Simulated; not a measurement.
Crystal: IrPt.

```
Pt Ir
1.0
     1.39242    0.80392    4.49970
    -1.39242    0.80392    4.49970
     0.00000   -1.60783    4.49970
Pt Ir
1 1
Cartesian
  0.0000 0.0000 6.7495
  0.0000 0.0000 0.0000
```

The cell comes from a database or a generator and needn't be the stable form of this composition.

Base run:

| Quantity | Value |
| --- | --- |
| Program | unnamed code |
| Functional | PBEsol |
| Potentials or basis | built-in PAW |
| Cutoff | 420 eV |
| Density cutoff | 1680 eV |
| k mesh | 11 × 11 × 11 |
| Occupations | fermi-dirac, width 0.05 eV |
| Spin | no spin polarisation |

Its results: band gap on the k mesh none (metal or under the smearing width); pressure -11.7 GPa.

Task: After a change of settings the same cell gave: band gap on the k mesh none (metal or under the smearing width); pressure -11.0 GPa. Which change was it?
A. functional from PBEsol to LDA; k mesh from 11 × 11 × 11 to 6 × 6 × 6
B. spin from no spin polarisation to spin-orbit coupling, no magnetisation; potential files from those of the base run to others of the same set
C. k mesh from 11 × 11 × 11 to 6 × 6 × 6
D. functional from PBEsol to r2SCAN; cutoff from 420 eV to 500 eV; density cutoff from 1680 eV to 2000 eV; k mesh from 11 × 11 × 11 to 6 × 6 × 6

Result: B.

Caveats: the PAW data sets come from PBE, with cores solved anew for the run's functional, which leaves a small shift of forces and pressure.

Not every run made on this cell is shown here.

Wall time of the runs with 2 atoms in the input: LDA band structure, 4.6 s; PBEsol band structure (2 runs), 4 to 8.8 s each; r2SCAN band structure, 7.4 s; PBEsol band structure with spin-orbit coupling, 50 s. They ran on 2 threads of Intel Xeon at 2.5 GHz (Skylake/Cascade Lake). Each time covers all that its run computed. The hosts were shared with other jobs. The program was a development build.
